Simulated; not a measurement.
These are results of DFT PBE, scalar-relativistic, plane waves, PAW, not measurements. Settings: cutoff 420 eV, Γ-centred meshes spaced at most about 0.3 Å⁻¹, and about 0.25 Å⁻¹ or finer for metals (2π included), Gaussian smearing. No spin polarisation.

Each guess is relaxed in cell and atoms at zero pressure, on a coarse mesh first where it starts far from rest and then on a converged one. The steps can't lower the symmetry of the start, but it can rise. Energies are static (0 K, no zero-point motion).

Two unrelaxed guesses for SiRu2:

A.

```cif
data_structure
_symmetry_space_group_name_H-M 'P4_2/mcm'
_symmetry_Int_Tables_number 132
_cell_length_a 4.5400
_cell_length_b 4.5400
_cell_length_c 4.8462
_cell_angle_alpha 90.000
_cell_angle_beta 90.000
_cell_angle_gamma 90.000
_cell_volume 99.89
loop_
_atom_site_label
_atom_site_type_symbol
_atom_site_symmetry_multiplicity
_atom_site_Wyckoff_symbol
_atom_site_fract_x
_atom_site_fract_y
_atom_site_fract_z
_atom_site_occupancy
Si1 Si 2 d 0.50000 0.50000 0.25000 1
Ru1 Ru 4 j 0.76625 0.76625 0.50000 1
```

B.

```cif
data_structure
_symmetry_space_group_name_H-M 'F-43m'
_symmetry_Int_Tables_number 216
_cell_length_a 5.6718
_cell_length_b 5.6718
_cell_length_c 5.6718
_cell_angle_alpha 90.000
_cell_angle_beta 90.000
_cell_angle_gamma 90.000
_cell_volume 182.45
loop_
_atom_site_label
_atom_site_type_symbol
_atom_site_symmetry_multiplicity
_atom_site_Wyckoff_symbol
_atom_site_fract_x
_atom_site_fract_y
_atom_site_fract_z
_atom_site_occupancy
Si1 Si 4 a 0.00000 0.00000 0.00000 1
Ru1 Ru 4 c 0.25000 0.25000 0.25000 1
Ru2 Ru 4 b 0.50000 0.00000 0.00000 1
```

Question: Where do they end, and which end is lower?

Answer: B ends lower, by 0.60 eV/atom. A: P4_2/mcm at 16.6 Å³/atom → P4_2/mcm at 15.9 Å³/atom; B: F-43m at 15.2 Å³/atom → F-43m at 15.8 Å³/atom. Counting Si atoms around Ru (those within 1.25 times the shortest such distance or 1.15 times the sum of covalent radii; a slash parts the counts of unlike sites), the end of A has Ru 2 and the end of B has Ru 4/6. The end of A holds Si–Si chains (shortest 2.37 Å); in the end of B the shortest Si–Si distance is 4.06 Å. End of A. Conventional cell: a = 4.477 Å, c = 4.746 Å. Si is surrounded by 4 Ru at 2.29 Å and 2 Si at 2.37 Å; Ru has 2 Si at 2.29 Å, 1 Ru at 2.41 Å and 4 Ru at 2.92 Å. End of B. Conventional cell: a = 5.740 Å. Si is surrounded by 4 Ru at 2.49 Å and 6 Ru at 2.87 Å; Ru on its first site is surrounded by 4 Ru at 2.49 Å and 4 Si at 2.49 Å; Ru on its second site is surrounded by 4 Ru at 2.49 Å and 6 Si at 2.87 Å.

Cells without such a test can be saddle points. Shaken at random and relaxed again, the end of B came back. Neither end is the lowest form computed: that has space group Pnma (No. 62), is reached from a Materials Project cell and lies 0.41 eV/atom below the better end. Some candidate types were left out of the draw beforehand, so a known form may be missing.
